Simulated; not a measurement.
## Electric field gradients in WO3 at a changed volume

The cell is a structure deposited in the COD, relaxed with PBE at fixed cell and then changed (volume scaled by 0.96, ions relaxed).

Space group P4/ncc:1 (No. 130); a = 5.2170, c = 7.7563 Å.

```
site  Wyckoff  site symmetry       x       y       z
   W       4c            4..  0.5000  0.0000  0.2807
  O5       8f            ..2  0.1952  0.8048  0.2500
 O13       4c            4..  0.5000  0.0000  0.0080
```

One atom of each set is listed.

Level of theory: DFT, PBE, plane waves and PAW, scalar-relativistic, 420 eV cutoff, Γ-centred 5×5×3 k-points, Fermi–Dirac smearing 0.02 eV.

C_Q = eQV_zz/h, which is 24.18 MHz for Q = 1 b and V_zz = 10²¹ V/m²; η = (V_xx − V_yy)/V_zz.

¹⁷O: I = 5/2, Q = -25.58 mb. Q values from Pyykkö, Mol. Phys. 116, 1328 (2018).

**Question.** Give the quadrupolar parameters of the distinct sites.

**Answer.** 

```json
{"site": "W", "atoms": "4", "first shell": "6 O at 1.76–2.12 Å", "V_zz (10²¹ V/m²)": "9.93", "η": "0.00", "C_Q (MHz)": "–"}
{"site": "O5", "atoms": "8", "first shell": "2 W at 1.90 Å, angle 155°", "V_zz (10²¹ V/m²)": "4.21", "η": "0.55", "C_Q (MHz)": "-2.60"}
{"site": "O13", "atoms": "4", "first shell": "2 W at 1.76–2.12 Å, angle 180°", "V_zz (10²¹ V/m²)": "1.67", "η": "0.00", "C_Q (MHz)": "-1.04"}
```

An axis of threefold or higher order runs through W and O13, so V_zz lies along it and η is zero.

W has no stable isotope with a ground-state quadrupole moment in the table, so no C_Q is given.

Without spin–orbit coupling the gradients at and beside W can be off by some per cent, at some sites by more. At this changed cell the PBE pressure is 6 GPa.

Run time: the run behind this (16 atoms in its input) took 34 s (wall time) on 4 threads of Intel Xeon Platinum 8259CL (Skylake/Cascade Lake), with a peak memory of 0.85 GiB. Launch command: `dft run input.yaml --threads 4 --pin off --max-ram 8192MiB --backend cpu --events-out ev --progress --plain --runs-dir out`. The host was shared, and the program was a development build.
